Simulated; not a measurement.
A single-point calculation of TiAl2O5 (Cmcm) from a database of computed structures with a PAW code, at the level r2SCAN. The cell was relaxed beforehand with r2SCAN.

Input (YAML):
```yaml
crystal:
  lattice:
    - [1.7959292305, -4.6732422757, 0.0]
    - [1.7959292305, 4.6732422757, 0.0]
    - [0.0, 0.0, 9.6703560769]
  atoms:
    - { symbol: Ti, position: [0.3159357568, 0.6840642432, 0.75] }
    - { symbol: Ti, position: [0.6840642432, 0.3159357568, 0.25] }
    - { symbol: Al, position: [0.3594863277, 0.6405136723, 0.4442616486] }
    - { symbol: Al, position: [0.6405136723, 0.3594863277, 0.5557383514] }
    - { symbol: Al, position: [0.3594863277, 0.6405136723, 0.0557383514] }
    - { symbol: Al, position: [0.6405136723, 0.3594863277, 0.9442616486] }
    - { symbol: O, position: [0.1874944754, 0.8125055246, 0.5665002992] }
    - { symbol: O, position: [0.8125055246, 0.1874944754, 0.4334997008] }
    - { symbol: O, position: [0.8125055246, 0.1874944754, 0.0665002992] }
    - { symbol: O, position: [0.1874944754, 0.8125055246, 0.9334997008] }
    - { symbol: O, position: [0.4554957595, 0.5445042405, 0.6170122624] }
    - { symbol: O, position: [0.5445042405, 0.4554957595, 0.3829877376] }
    - { symbol: O, position: [0.7359181282, 0.2640818718, 0.75] }
    - { symbol: O, position: [0.2640818718, 0.7359181282, 0.25] }
    - { symbol: O, position: [0.4554957595, 0.5445042405, 0.8829877376] }
    - { symbol: O, position: [0.5445042405, 0.4554957595, 0.1170122624] }
kpoints:
  mp_grid: { grid: [8, 8, 4] }
  band_path:
    path:
      - [0.0, 0.0, 0.0]
      - [-0.5, 0.5, 0.0]
      - [-0.2869217139, 0.7130782861, 0.0]
      - [0.2869217139, 0.2869217139, 0.0]
      - [0.0, 0.0, 0.5]
      - [0.2869217139, 0.2869217139, 0.5]
      - [-0.2869217139, 0.7130782861, 0.5]
      - [-0.5, 0.5, 0.5]
      - [0.0, 0.5, 0.0]
      - [-0.05, 0.05, 0.0]
    npoints: 1
hamiltonian:
  xc: r2scan
scf:
  occupations: { method: fixed }
  n_extra_bands: 8
output:
  forces: true
  stress: true
  eigenvalues: true
  write_density: true
  write_potential: true
  elf: true
  volumetric_format: npy
```

Wall time 21 s on 1 × NVIDIA H100 80GB HBM3 with 2 threads of AMD EPYC 7R13 Processor (Zen 3), on a shared host; peak host memory 1.6 GiB.

The output, standing remarks left out:
```
Pseudopotential: Ti, paw, valence charge 12, recommended cutoff 500 eV (meta_gga)
Pseudopotential: Al, paw, valence charge 3, recommended cutoff 500 eV (meta_gga)
Pseudopotential: O, paw, valence charge 6, recommended cutoff 500 eV (meta_gga)
Functional definition: r2SCAN
  parameter k0 = 0.174
  parameter k1 = 0.065
  parameter a1 = 4.9479
  exchange = r2scan_x(k0 = k0, k1 = k1, a1 = a1)
  correlation = r2scan_c
Crystal: 16 atoms, lattice volume = 162.323 Å³
Basis set: ecut = 500 eV, 4121 PW (Γ)
Bands: 56, of which v1, the nominal top of the filled ones, is band 48 counted from 1 (47 counted from 0)
Symmetry: 8 space group operations
Space group: Cmcm (ITA 63)
k-points: 63 of 256
SCF iter   1: HF=-12882.383101 eV  Δρ=1.79e-2  dr2=6.67e-1
preconditioner: auto → Resta (q_TF=auto, 2.500 Å⁻¹)  ε∞=5.9  [insulator: Δε(μ)=3.955 eV  ℏωp=26.1 eV]
SCF iter   2: HF=-12882.933437 eV  Δρ=8.28e-3  dr2=5.40e-2
SCF iter   3: HF=-12882.932143 eV  Δρ=3.94e-3  dr2=1.35e-2
SCF iter   4: HF=-12882.932539 eV  Δρ=1.48e-3  dr2=2.42e-3
SCF iter   5: HF=-12882.932371 eV  Δρ=2.86e-4  dr2=1.15e-4
SCF iter   6: HF=-12882.931623 eV  Δρ=1.49e-4  dr2=3.68e-5
SCF iter   7: HF=-12882.931956 eV  Δρ=4.98e-5  dr2=5.21e-6
SCF iter   8: HF=-12882.931955 eV  Δρ=2.10e-5  dr2=6.97e-7
SCF iter   9: HF=-12882.931955 eV  Δρ=7.36e-6  dr2=1.13e-7
SCF iter  10: HF=-12882.931955 eV  Δρ=1.06e-6  dr2=2.44e-9
SCF 1 converged in 10 iterations: F = -12882.931955 eV  dr2 = 2.44e-9
SCF converged after 10 iterations
Free energy (F): -12882.931955 eV
Fermi energy:    6.539203 eV
--- Forces (eV/Å), atoms counted from 1 ---
  atom   1  Ti      0.00000    -0.00157      0.00000
  atom   2  Ti      0.00000      0.00157      0.00000
  atom   3  Al      0.00000    -0.00080      0.00075
  atom   4  Al      0.00000      0.00080    -0.00075
  atom   5  Al      0.00000    -0.00080    -0.00075
  atom   6  Al      0.00000      0.00080      0.00075
  atom   7  O       0.00000    -0.00035      0.00045
  atom   8  O       0.00000      0.00035    -0.00045
  atom   9  O       0.00000      0.00035      0.00045
  atom  10  O       0.00000    -0.00035    -0.00045
  atom  11  O       0.00000    -0.00019      0.00071
  atom  12  O       0.00000      0.00019    -0.00071
  atom  13  O       0.00000      0.00113      0.00000
  atom  14  O       0.00000    -0.00113      0.00000
  atom  15  O       0.00000    -0.00019    -0.00071
  atom  16  O       0.00000      0.00019      0.00071
--- Stress (GPa, compression-positive) ---
        0.023673       0.000000       0.000000
        0.000000       0.015481       0.000000
        0.000000       0.000000       0.014773
  P = ⅓ Tr σ = 0.0180 GPa (0.180 kbar)
```

The file bands.tsv (bands near the Fermi energy, numbered from 0, rounded):
```tsv
# k_distance	band_43	band_44	band_45	band_46	band_47	band_48	band_49	band_50	band_51
# fermi_ev = 6.539203
# [0, 0, 0] at k_distance = 0.000000
# [-0.5, 0.5, 0] at k_distance = 0.672251
# [-0.2869217139, 0.7130782861, 0] at k_distance = 1.417721
# [0.2869217139, 0.2869217139, 0] at k_distance = 2.137904
# [0, 0, 0.5] at k_distance = 3.192981
# [0.2869217139, 0.2869217139, 0.5] at k_distance = 4.196796
# [-0.2869217139, 0.7130782861, 0.5] at k_distance = 4.916980
# [-0.5, 0.5, 0.5] at k_distance = 5.662450
# [0, 0.5, 0] at k_distance = 6.654175
# [-0.05, 0.05, 0] at k_distance = 7.569220
# levels_relative_to = fermi_ev
0.000	-1.005	-0.923	-0.456	-0.317	0.000	3.718	3.721	3.831	4.039
0.672	-1.170	-1.044	-0.984	-0.863	-0.412	3.467	3.675	3.959	4.155
1.418	-0.814	-0.793	-0.711	-0.486	-0.420	3.793	3.926	3.950	4.094
2.138	-0.814	-0.793	-0.711	-0.486	-0.420	3.793	3.926	3.950	4.094
3.193	-1.008	-0.752	-0.752	-0.329	-0.329	3.720	3.720	3.937	3.937
4.197	-0.949	-0.792	-0.792	-0.425	-0.425	3.905	3.905	3.946	3.946
4.917	-0.949	-0.792	-0.792	-0.425	-0.425	3.905	3.905	3.946	3.946
5.662	-1.029	-1.018	-1.018	-0.588	-0.588	3.565	3.565	4.044	4.044
6.654	-0.950	-0.872	-0.585	-0.511	-0.350	3.682	3.790	3.979	4.061
7.569	-0.999	-0.930	-0.482	-0.322	-0.015	3.700	3.732	3.831	4.045
```
In order the rows are Γ, Y, C₀, Σ₀, Z, A₀, E₀, T, S, Γ–Y (0.10).

Planar averages along the third cell vector, from rho_z.tsv and v_z.tsv (valence density with its augmentation; electrostatic potential energy of an electron, of which only differences have a meaning):
```tsv
z (Å)	ρ (e/Å³)	v_es (eV)
0.00	0.311	4.49
0.40	0.514	3.83
0.81	0.732	2.24
1.21	0.612	4.33
1.61	0.358	7.09
2.01	0.648	3.99
2.55	1.003	1.59
2.95	0.466	5.64
3.36	0.424	6.71
3.76	0.687	3.05
4.16	0.686	2.57
4.57	0.414	4.03
4.97	0.339	4.28
5.37	0.610	3.25
5.78	0.732	2.37
6.18	0.520	5.78
6.58	0.364	6.86
6.98	0.851	2.57
7.52	0.851	2.57
7.92	0.364	6.86
8.33	0.520	5.78
8.73	0.732	2.37
9.13	0.610	3.25
9.54	0.339	4.28
```

The r2SCAN gap is indirect, 3.47 eV (Γ to Y), below the direct gap of 3.71 eV at Γ–Y (0.10 of the way from Γ). Edges are sought over the mesh and the listed points. The mean stress is close to zero (0.02 GPa).

Spin-unpolarised throughout; all numbers are computed.
